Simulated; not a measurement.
A relaxed cell of CdO is given with its symmetry left out. It was relaxed at this level from a Materials Project cell.

These are results of an electronic-structure code, DFT PBE, scalar-relativistic, plane waves, PAW, not measurements. Cutoff 420 eV, Γ-centred mesh, Gaussian smearing, no spin polarisation.

```yaml
crystal:
  lattice:
    - [3.67188, 0.00000, 0.00000]
    - [-1.83594, 3.17994, 0.00000]
    - [0.00000, 0.00000, 5.78895]
  atoms:
    - { symbol: Cd, position: [0.66667, 0.33333, 0.49901] }
    - { symbol: Cd, position: [0.33333, 0.66667, 0.99901] }
    - { symbol: O, position: [0.66667, 0.33333, 0.88589] }
    - { symbol: O, position: [0.33333, 0.66667, 0.38589] }
```

Formation energies are uncorrected and refer to the elements' standard structures at the same level (O₂ as a molecule).

Question: What space group does it have?

Answer: P6_3mc (No. 186), the wurtzite type. Conventional cell: a = 3.672 Å, c = 5.789 Å. Around Cd lie 4 O at 2.22–2.24 Å; O has 4 Cd at 2.22–2.24 Å.

Question: How far does it lie from the elements in energy?

Answer: −1.01 eV/atom. Whether it is stable depends on the other phases of the system, which aren't compared here.

Question: Is it a metal?

Answer: There is no gap on the 12×12×8 mesh, but valence and conduction bands meet within 0.015 eV, so at this level it has a zero gap rather than a metal's Fermi surface.

The last run used a 12×12×8 mesh (in the run's order of axes) for its 4-atom cell and Gaussian smearing of 0.10 eV. The zero gap may come from the functional, which often closes small gaps. Symmetry constrained the relaxation, so the result can be a saddle point.

Wall time of the runs with 4 atoms in the input, where recorded: PBE single point (3 runs), 3.3 to 14 s each; PBE cell relaxation, 98 s. They ran on one thread of Arm Neoverse V1. Launch command: `dft run input.yaml --threads 1 --pin off --max-ram 2560MiB --backend cpu --events-out ev --progress --plain --runs-dir out`. Each time covers all that its run computed. The hosts were shared, so the times are rough. The program was a development build.
